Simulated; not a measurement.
# HgPt: the change of energy less free atoms and pressure with volume scale

Results calculated with an electronic-structure code, not measured. Periodic Kohn-Sham DFT of a crystal at fixed atoms, scaled to volume_scale times the given cell; pressure positive in compression, energy less spherical unpolarised free atoms, largest_vzz the field gradient of largest size among the nuclei.

The cell before it is scaled or strained (space group P4/mmm, No. 123):
```
HgPt
1.0
      2.9710     0.0000     0.0000
      0.0000     2.9710     0.0000
      0.0000     0.0000     3.8250
Hg Pt
1 1
Direct
  0.00000 0.00000 0.00000
  0.50000 0.50000 0.50000
```

Settings of every row: method all-electron LAPW; functional PBE; relativity scalar; k mesh 12x12x10; filling fermi-dirac; smearing width 0.05 eV; basis error target 0.25 meV/atom; nucleus gaussian.

Atom start moment: 0 on all atoms.

Limits: no spin-orbit coupling on heavy atoms.

| row | volume scale | V (Å³/atom) | energy less free atoms (eV/atom) | pressure (GPa) |
| --- | --- | --- | --- | --- |
| 1 | 0.95 | 16.037 | -2.9697 | 24.285 |
| 2 | 0.975 | 16.459 | -3.0247 | 17.624 |
| 3 | 1 | 16.881 | ? | ? |
| 4 | 1.025 | 17.303 | -3.0882 | 7.048 |
| 5 | 1.05 | 17.725 | -3.1011 | 2.889 |

Question: what energy less free atoms and pressure should row 3 give?

Worked fit of energy less free atoms. Take u = (V_r/V)^(2/3) − 1 with V_r = 16.881 Å³ an atom, which is twice the finite (Eulerian) strain; such expansions in the strain, on which the Birch-Murnaghan equation of state is built, carry the rest volume and the bulk modulus. The shown rows have u = 0.03478, 0.01702, -0.01633, -0.032. Least squares give energy less free atoms = −3.06344 + 1.9012 × u + 22.752 × u² eV/atom; a straight line predicts inner rows, each left out in turn, worse (root mean square 0.015 against 0.00054 eV/atom). The rows lie off it by 0.0001, -0.0002, 0.0002, -0.0001. The withheld row has u = 0, so the fit gives −3.06344 + 1.9012 × (0) + 22.752 × (0)² = -3.0634 eV/atom.

The calculation gave -3.0634 eV/atom. The fit meets it to the printed digit.

Worked fit of pressure. Take u = (V_r/V)^(2/3) − 1 with V_r = 16.881 Å³ an atom, which is twice the finite (Eulerian) strain; such expansions in the strain, on which the Birch-Murnaghan equation of state is built, carry the rest volume and the bulk modulus. The shown rows have u = 0.03478, 0.01702, -0.01633, -0.032. Least squares give pressure = 11.9207 + 317.148 × u + 1097.8 × u² GPa; a straight line predicts inner rows, each left out in turn, worse (root mean square 0.71 against 0.033 GPa). The rows lie off it by 0.006, -0.013, 0.014, -0.007 (root mean square 0.011 GPa). The withheld row has u = 0, so the fit gives 11.9207 + 317.148 × (0) + 1097.8 × (0)² = 11.921 GPa.

The calculation gave 11.922 GPa. The fit lies 0.001 GPa (0.0047 % of the column's range) below it, one unit of the last digit.

Time and hardware: 5 timed runs behind this (inputs of 2 atoms) took 63 to 88 s of wall time each (median 73 s), on one thread (processor not recorded). The program was a development build.
